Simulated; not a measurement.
# ScIr: what symmetry allows forces and stress to be

```
CELL_PARAMETERS angstrom
3.34678 0.03206 0.01080
0.03206 3.34678 -0.01080
0.01080 -0.01080 3.37823
ATOMIC_POSITIONS crystal
Sc 0.47794 0.47794 0.50000
Ir 0.02206 0.02206 0.00000
```

The calculation used an electronic-structure code, DFT PBE, scalar-relativistic, plane waves, PAW.

Settings: cutoff 420 eV, Γ-centred mesh 12×12×12 on the computed 2-atom cell, Gaussian smearing of 0.10 eV; no spin polarisation.

This distorted cell has space group C2, with 2 operations.

Q: Without a calculation: in which directions can each atom feel a force?

A: A force must be left unchanged by every operation that keeps its atom in place, so it lies in the space that those operations leave fixed. Atoms that the group maps onto each other feel forces of one size.
```
atom site symmetry operations at the site equivalent to atom allowed force (Cartesian)
 Sc1              2                       2                   1   along (0.71, 0.71, 0.00)
 Ir2              2                       2                   2   along (0.71, 0.71, 0.00)
```

That leaves 2 independent force components of 6, tied by 1 condition that the forces sum to zero, so 1 remains. A relaxation in this cell that keeps the symmetry moves the atoms in these directions alone.

Q: And the stress tensor?

A: It must be invariant under the point group, which leaves 4 independent components: xx = yy. Further linear relations between components hold in this frame.

Q: Do the computed values obey this?

A: Yes. Forces (eV/Å):
```
Sc1  0.444  0.444  0.000
Ir2 -0.444 -0.444  0.000
```

Stress (GPa, compression positive, xx yy zz yz xz xy): -13.90 -13.90 -12.56 0.35 -0.35 -0.23. The program imposes the same operations on density, forces and stress, so this confirms the analysis and is no independent test of the calculation.

Spin–orbit coupling is left out, which can shift energies with elements as heavy as these.

Timing: the PBE single point behind this (2 atoms in its input) needed 27 s (wall time) on one thread (processor not recorded). The program was a development build.
